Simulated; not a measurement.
# AlGaN2 (P3m1): reference runs, part 2 of 2

**4. Single point, PBE, 10.26 Å³/atom (volume scaled by 0.94)**

input.yaml reads:

```yaml
crystal:
  lattice:
    - [3.0810751861, 0.0, 0.0]
    - [-1.540537593, 2.6682893821, 0.0]
    - [0.0, 0.0, 4.9928462955]
  atoms:
    - { symbol: Ga, position: [0.6666666667, 0.3333333333, 0.49717421] }
    - { symbol: Al, position: [0.0, 0.0, 0.99926377] }
    - { symbol: "N", position: [0.0, 0.0, 0.62815839] }
    - { symbol: "N", position: [0.6666666667, 0.3333333333, 0.11180364] }
hamiltonian:
  xc: pbe
  pseudopotentials: { kind: paw }
kpoints:
  mp_grid: { grid: [10, 10, 5] }
scf:
  occupations: { method: fermi_dirac, width: 0.05 }
output:
  forces: true
  stress: true
  eigenvalues: true
  write_density: true
  write_potential: true
  elf: true
  volumetric_format: npy
```

Command:

```sh
$ dft run input.yaml --threads 2 --pin off --max-ram 5120MiB --backend cpu --events-out ev --progress --plain --runs-dir out
```

Wall time 4.3 s (2 threads of Intel Xeon at 2.70GHz, shared host); peak memory 0.39 GiB.

Results (log left out):

- Free energy: -5091.9240 eV
- Pressure: 19.4 GPa
- Largest force: 0.081 eV/Å
- Band gap on the k mesh: 3.33 eV, direct

Caveat: odd divisions of the mesh miss points on the zone boundary, where band edges often lie, so the gap on the mesh can be too wide; the pressure holds a Pulay correction of +0.5 GPa for the finite cutoff.

**5. Single point, PBE, 10.48 Å³/atom (volume scaled by 0.96)**

input.yaml, as its differences from that of step 4:

```diff
@@ -2,5 +2,5 @@
   lattice:
-    - [3.0810751861, 0.0, 0.0]
-    - [-1.540537593, 2.6682893821, 0.0]
-    - [0.0, 0.0, 4.9928462955]
+    - [3.1027736136, 0.0, 0.0]
+    - [-1.5513868068, 2.6870807715, 0.0]
+    - [0.0, 0.0, 5.0280083434]
   atoms:
@@ -21,5 +21 @@
   eigenvalues: true
-  write_density: true
-  write_potential: true
-  elf: true
-  volumetric_format: npy
```

Command:

```sh
$ dft run input.yaml --threads 2 --pin off --max-ram 5120MiB --backend cpu --events-out ev --progress --plain --runs-dir out
```

Wall time 3.5 s (2 threads of Intel Xeon at 2.70GHz, shared host); peak memory 0.38 GiB.

Results (log left out):

```yaml
Free_energy: -5092.0149 eV
Pressure: 14.1 GPa
Largest_force: 0.062 eV/Å
Band_gap_on_the_k_mesh: 3.17 eV, direct
```

Caveat: odd divisions of the mesh miss points on the zone boundary, where band edges often lie, so the gap on the mesh can be too wide; the pressure holds a Pulay correction of +0.5 GPa for the finite cutoff.

**6. Single point, PBE, 10.70 Å³/atom (volume scaled by 0.98)**

input.yaml, as its differences from that of step 5:

```diff
@@ -2,5 +2,5 @@
   lattice:
-    - [3.1027736136, 0.0, 0.0]
-    - [-1.5513868068, 2.6870807715, 0.0]
-    - [0.0, 0.0, 5.0280083434]
+    - [3.1241727286, 0.0, 0.0]
+    - [-1.5620863642, 2.7056129487, 0.0]
+    - [0.0, 0.0, 5.0626853588]
   atoms:
```

Potentials or basis: built-in PAW.

Command:

```sh
$ dft run input.yaml --threads 2 --pin off --max-ram 5120MiB --backend cpu --events-out ev --progress --plain --runs-dir out
```

Run time: 2.9 s. Hardware: 2 threads of Intel Xeon at 2.70GHz, shared host; peak memory 0.38 GiB.

Results (log left out):

| Item | Value |
| --- | --- |
| Free energy | -5092.0786 eV |
| Pressure | 9.3 GPa |
| Largest force | 0.044 eV/Å |
| Band gap on the k mesh | 3.02 eV, direct |

Caveat: odd divisions of the mesh miss points on the zone boundary, where band edges often lie, so the gap on the mesh can be too wide; the pressure holds a Pulay correction of +0.5 GPa for the finite cutoff.

**7. Single point, PBE, 10.92 Å³/atom**

input.yaml, as its differences from that of step 6:

```diff
@@ -2,5 +2,5 @@
   lattice:
-    - [3.1241727286, 0.0, 0.0]
-    - [-1.5620863642, 2.7056129487, 0.0]
-    - [0.0, 0.0, 5.0626853588]
+    - [3.1452826441, 0.0, 0.0]
+    - [-1.572641322, 2.7238946718, 0.0]
+    - [0.0, 0.0, 5.09689373]
   atoms:
```

Command:

```sh
$ dft run input.yaml --threads 2 --pin off --max-ram 5120MiB --backend cpu --events-out ev --progress --plain --runs-dir out
```

Run time: 2.9 s. Hardware: 2 threads of Intel Xeon at 2.70GHz, shared host; peak memory 0.38 GiB.

It converged, with:

```
Free energy            : -5092.1177 eV
Pressure               : 5.0 GPa
Largest force          : 0.027 eV/Å
Band gap on the k mesh : 2.88 eV, direct
```

Caveat: odd divisions of the mesh miss points on the zone boundary, where band edges often lie, so the gap on the mesh can be too wide; the pressure holds a Pulay correction of +0.5 GPa for the finite cutoff.

**8. Single point, PBE, 11.14 Å³/atom (volume scaled by 1.02)**

input.yaml, as its differences from that of step 7:

```diff
@@ -2,5 +2,5 @@
   lattice:
-    - [3.1452826441, 0.0, 0.0]
-    - [-1.572641322, 2.7238946718, 0.0]
-    - [0.0, 0.0, 5.09689373]
+    - [3.1661129375, 0.0, 0.0]
+    - [-1.5830564687, 2.7419342351, 0.0]
+    - [0.0, 0.0, 5.1306489768]
   atoms:
@@ -21 +21,5 @@
   eigenvalues: true
+  write_density: true
+  write_potential: true
+  elf: true
+  volumetric_format: npy
```

Potentials or basis: built-in PAW.

Command:

```sh
$ dft run input.yaml --threads 2 --pin off --max-ram 5120MiB --backend cpu --events-out ev --progress --plain --runs-dir out
```

Output:

```text
Warning: RAYON_NUM_THREADS=2 ignored (pool sized by the plan → 2); use --threads N
Engine: dft, x86_64-unknown-linux-gnu
Pseudopotentials: kind: paw
Pseudopotential: Ga, paw, valence charge 13, recommended cutoff 420 eV (normal), Ga.paw
Pseudopotential: Al, paw, valence charge 3, recommended cutoff 420 eV (normal), Al.paw
Pseudopotential: N, paw, valence charge 5, recommended cutoff 420 eV (normal), N.paw
Functional definition: PBE
  parameter kappa = 0.804
  parameter beta = 0.06672455060314922
  exchange = pbe_x(kappa = kappa, mu = beta*pi^2/3)
  correlation = pbe_c(beta = beta)
Crystal: 4 atoms, lattice volume = 44.541 Å³
Basis set: ecut = 420 eV, 845 PW (Γ), exchange–correlation on 48×48×72 points (8 copies of the dense FFT grid, shifted against one another)
Bands: 17, of which v1, the nominal top of the filled ones, is band 13 counted from 1 (12 counted from 0)
Symmetry: 6 space group operations
Space group: P3m1 (ITA 156), of the structure as read, at distance tolerance 3.5e-5 Å
[... 39 lines left out ...]
  E_smearing   = -0.000000  (= −TS)
  E_closure    = 0.000000  (closes the sum)
  Σ components = -5092.134318   (vs F -5092.134318, Δ=0.00e0)
--- Forces (eV/Å), atoms counted from 1 ---
  atom   1  Ga    -0.00000000    -0.00000000     0.01024330
  atom   2  Al     0.00000000     0.00000000     0.01115866
  atom   3  N      0.00000000     0.00000000    -0.00264937
  atom   4  N      0.00000000     0.00000000    -0.01878190
  max |Σ_I F_I| component: 2.93e-5 eV/Å
--- Stress (GPa, compression-positive) ---
        1.093836       0.000000       0.000000
        0.000000       1.093836      -0.000000
        0.000000      -0.000000       1.284879
  P = ⅓ Tr σ = 1.1575 GPa (11.575 kbar)
--- Band table (eV; the first three rows and the last of 58) ---
  k-point 0: bands = ["-7.2265", "-6.0222", "-4.8935", "-4.8935", "-4.6391", "-4.6391", "-3.8490", "1.8069", "7.2038", "7.2038", "8.1689", "8.2907", "8.2907", "11.0228", "13.6986", "17.8637", "18.7237"]
  k-point 1: bands = ["-7.1081", "-6.0725", "-4.8936", "-4.8936", "-4.6395", "-4.6395", "-4.1051", "2.3759", "7.2607", "7.2607", "7.2732", "8.2290", "8.2290", "11.7697", "13.7810", "17.6204", "18.6975"]
  k-point 2: bands = ["-6.8342", "-6.2314", "-4.8937", "-4.8937", "-4.6402", "-4.6402", "-4.4827", "3.6750", "5.7090", "7.3722", "7.3722", "8.1091", "8.1091", "12.8418", "13.8357", "17.2126", "17.9954"]
  k-point 57: bands = ["-6.2014", "-5.3799", "-4.8005", "-4.7154", "-4.6567", "-4.0152", "-3.0436", "2.3512", "3.3425", "4.1928", "4.8658", "6.8029", "7.1159", "14.5071", "15.0223", "15.6973", "16.3205"]
```

It took 4.4 s on 2 threads of Intel Xeon at 2.70GHz, shared host; peak memory 0.39 GiB.

Results:

```yaml
Free_energy: -5092.1343 eV
Pressure: 1.2 GPa
Largest_force: 0.019 eV/Å
Band_gap_on_the_k_mesh: 2.73 eV, direct
```

Caveat: odd divisions of the mesh miss points on the zone boundary, where band edges often lie, so the gap on the mesh can be too wide; the pressure holds a Pulay correction of +0.5 GPa for the finite cutoff.

**9. Single point, PBE, 11.35 Å³/atom (volume scaled by 1.04)**

input.yaml, as its differences from that of step 8:

```diff
@@ -2,5 +2,5 @@
   lattice:
-    - [3.1661129375, 0.0, 0.0]
-    - [-1.5830564687, 2.7419342351, 0.0]
-    - [0.0, 0.0, 5.1306489768]
+    - [3.1866726885, 0.0, 0.0]
+    - [-1.5933363442, 2.7597395017, 0.0]
+    - [0.0, 0.0, 5.1639658128]
   atoms:
```

Potentials or basis: built-in PAW.

Command:

```sh
$ dft run input.yaml --threads 2 --pin off --max-ram 5120MiB --backend cpu --events-out ev --progress --plain --runs-dir out
```

Run time: 3.7 s. Hardware: 2 threads of Intel Xeon at 2.70GHz, shared host; peak memory 0.39 GiB.

The run converged. Its results:

```yaml
Free_energy: -5092.1310 eV
Pressure: -2.4 GPa
Largest_force: 0.025 eV/Å
Band_gap_on_the_k_mesh: 2.59 eV, direct
```

Caveat: odd divisions of the mesh miss points on the zone boundary, where band edges often lie, so the gap on the mesh can be too wide; the pressure holds a Pulay correction of +0.5 GPa for the finite cutoff.

**10. Single point, PBE, 11.57 Å³/atom (volume scaled by 1.06)**

input.yaml, as its differences from that of step 9:

```diff
@@ -2,5 +2,5 @@
   lattice:
-    - [3.1866726885, 0.0, 0.0]
-    - [-1.5933363442, 2.7597395017, 0.0]
-    - [0.0, 0.0, 5.1639658128]
+    - [3.2069705141, 0.0, 0.0]
+    - [-1.603485257, 2.7773179343, 0.0]
+    - [0.0, 0.0, 5.1968582016]
   atoms:
@@ -21,5 +21 @@
   eigenvalues: true
-  write_density: true
-  write_potential: true
-  elf: true
-  volumetric_format: npy
```

Command:

```sh
$ dft run input.yaml --threads 2 --pin off --max-ram 5120MiB --backend cpu --events-out ev --progress --plain --runs-dir out
```

Wall time 2.9 s (2 threads of Intel Xeon at 2.70GHz, shared host); peak memory 0.39 GiB.

It converged, with:

* Free energy: -5092.1093 eV
* Pressure: -5.5 GPa
* Largest force: 0.038 eV/Å
* Band gap on the k mesh: 2.46 eV, direct

Caveat: odd divisions of the mesh miss points on the zone boundary, where band edges often lie, so the gap on the mesh can be too wide; the pressure holds a Pulay correction of +0.5 GPa for the finite cutoff.

**11. Equation of state, PBE**

This step only gathers the single runs of the series.

Results:

```
Equilibrium volume                        : 11.20 Å³/atom
Bulk modulus at fixed shape and positions : 184 GPa
Pressure derivative of the bulk modulus   : 4.1
```

Energy against volume, from the lowest point:
```csv
volume (Å³/atom),energy (meV/atom)
10.262,52.57
10.480,29.84
10.698,13.93
10.917,4.15
11.135,0.00
11.353,0.83
11.572,6.25
```

Caveat: the cell was scaled at fixed shape and fractional positions, which overstates the stiffness of a crystal with free parameters, most of all of layers and chains.

**12. Summary**

```csv
task,cell,gap on the mesh (eV),pressure (GPa),largest force (eV/Å)
single point,as given,2.88,5.0,0.03
single point,"atoms moved at random, drawn with an rms of 0.05 Å",2.82,6.2,1.50
equation of state,as given,-,-,-
```

Alike in all rows: level PBE; potentials or basis built-in PAW; no spin polarisation; k mesh 10 × 10 × 5; cutoff (eV) 420; smearing fermi-dirac 0.05 eV.

Caveats: odd divisions of the mesh miss points on the zone boundary, where band edges often lie, so the gap on the mesh can be too wide (some runs); the cell was scaled at fixed shape and fractional positions, which overstates the stiffness of a crystal with free parameters, most of all of layers and chains (some runs).

Absolute energies hang on the potentials; compare differences alone.
